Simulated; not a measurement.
**Debugging a calculation of Sc$_{2}$Al**

Intended: Sc$_{2}$Al, PBE, plane waves and PAW. The input:

```yaml
crystal:
  lattice:
    - [4.8926114005, 0.0, 0.0]
    - [-2.4463057002, 4.2371257637, 0.0]
    - [0.0, 0.0, 6.16142057]
  atoms:
    - { symbol: Sc, position: [-0.0454534433, -0.0017809822, -0.013687226] }
    - { symbol: Sc, position: [-0.0284268869, -0.0368989275, 0.4837336441] }
    - { symbol: Sc, position: [0.3456884097, 0.6825430099, 0.7278204777] }
    - { symbol: Sc, position: [0.6486893173, 0.3512320196, 0.2574047799] }
    - { symbol: Al, position: [0.2817314936, 0.6605338101, 0.2532401054] }
    - { symbol: Al, position: [0.6469077217, 0.3281735927, 0.781763853] }
basis:
  ecutwfc: 420
kpoints:
  mp_grid: { grid: [6, 6, 4] }
hamiltonian:
  xc: pbe
scf:
  occupations: { method: gaussian, width: 0.1 }
output:
  forces: true
  stress: true
  eigenvalues: true
relax:
  adjacent_minimum: "off"
  f_tol: 0.005
  max_steps: 2
  cell: { stress_tol: 0.05 }
```

Command:

```bash
dft run input.yaml --threads 1 --pin off --max-ram 2560MiB --backend cpu --events-out ev --progress --plain --runs-dir out
```

From the log (HF is the Harris–Foulkes energy, dr2 the density residual in eV):

```text
Basis set: ecut = 420 eV, 2463 PW (Γ), exchange–correlation on 72×72×90 points (8 copies of the dense FFT grid, shifted against one another)
Bands: 31, of which v1, the nominal top of the filled ones, is band 25 counted from 1 (24 counted from 0)
Symmetry: 1 space group operations
Space group: P1 (ITA 1), of the structure as read, at distance tolerance 5.0e-5 Å
k-points: 76 of 144 (time reversal used)
Initial density: superposition of atomic densities, corrected by the library's trained network
SCF iter   1: HF=-9619.953707 eV  Δρ=3.50e-3  dr2=2.55e-2
SCF iter   2: HF=-9619.949262 eV  Δρ=1.71e-3  dr2=5.50e-3
SCF iter   3: HF=-9619.948427 eV  Δρ=4.32e-4  dr2=2.82e-4
SCF iter   4: HF=-9619.948423 eV  Δρ=8.28e-5  dr2=1.08e-5
   ...
SCF 1 converged in 6 iterations: F = -9619.948427 eV  dr2 = 3.62e-8
relax step   1: F+E_penalty+E_count = -9619.94842671 eV  Δ(F+E_penalty+E_count) = +0.000e0 eV  max|allowed force component| = 1.011e0 eV/Å  Δτ_max = 0.0000 Å  P = +1.254 GPa  Ω = 127.730 Å³  (6 SCF iters, dr2 threshold 1.00e-7 eV, accepted)
Crystal: 6 atoms, lattice volume = 127.676 Å³
Basis set: ecut = 420 eV, 2465 PW (Γ), exchange–correlation on 72×72×90 points (8 copies of the dense FFT grid, shifted against one another)
Initial density: handed on by an earlier stage of this run
SCF iter   7: HF=-9620.331418 eV  Δρ=2.10e-6  dr2=6.37e-9
SCF iter   8: HF=-9620.331418 eV  Δρ=4.80e-7  dr2=3.28e-10
SCF iter   9: F=-9620.331418 eV  HF=-9620.331418 eV  Δρ=8.78e-8  dr2=9.39e-12
SCF 2 converged in 9 iterations: F = -9620.331418 eV  dr2 = 9.39e-12
relax step   2: F+E_penalty+E_count = -9620.33141811 eV  Δ(F+E_penalty+E_count) = -3.830e-1 eV  max|allowed force component| = 3.482e-1 eV/Å  Δτ_max = 0.1949 Å  P = +0.263 GPa  Ω = 127.676 Å³  energy of the carried Pulay correction = +1.184e-5 eV  (9 SCF iters, accepted)
Step failed. What follows is not a result of the run: it is the report of the last solve that finished, which converged after 9 SCF iterations.
Free energy (F): -9620.331418 eV
E sigma→0 (E₀):  -9620.312492 eV
Entropy (-TS):   -0.037852 eV (-6.309 meV/atom)
Fermi energy:    9.138254 eV
--- Forces (eV/Å), atoms counted from 1 ---
  atom   1  Sc    -0.06372974    -0.12215603    -0.04050178
  atom   2  Sc    -0.17737561    -0.08736034     0.03922753
  atom   3  Sc     0.31905889     0.34816748     0.12630676
  atom   4  Sc     0.20008080     0.30351577    -0.03455857
  atom   5  Al     0.02235908    -0.20545493     0.02368742
  atom   6  Al    -0.30039361    -0.23671222    -0.11416161
--- Stress (GPa, compression-positive) ---
        0.416247       0.210544      -0.026571
        0.210544       0.360578      -0.000675
       -0.026571      -0.000675      -0.094664
  P = ⅓ Tr σ = 0.2274 GPa (2.274 kbar)
```

Problem. Which fault does the input hold?
A. No spin polarisation on a magnet
B. A total moment locked at a wrong value
C. A Hubbard U on a shell that the atom lacks
D. An SCF threshold too tight for the iterations allowed
E. A relaxation cut at too few steps

Solution. E. Forces or stress still stood over their tolerances at the last step allowed. The cure is more steps.

The change to the input:

```diff
 relax:
-  max_steps: 2
+  max_steps: 100
```

With the mended input the run converges and gives a pressure of 0.00 GPa, no gap.

The mended run took 2.6 min on 1 thread of Arm Neoverse V2 (shared host), peak memory 0.5 GiB.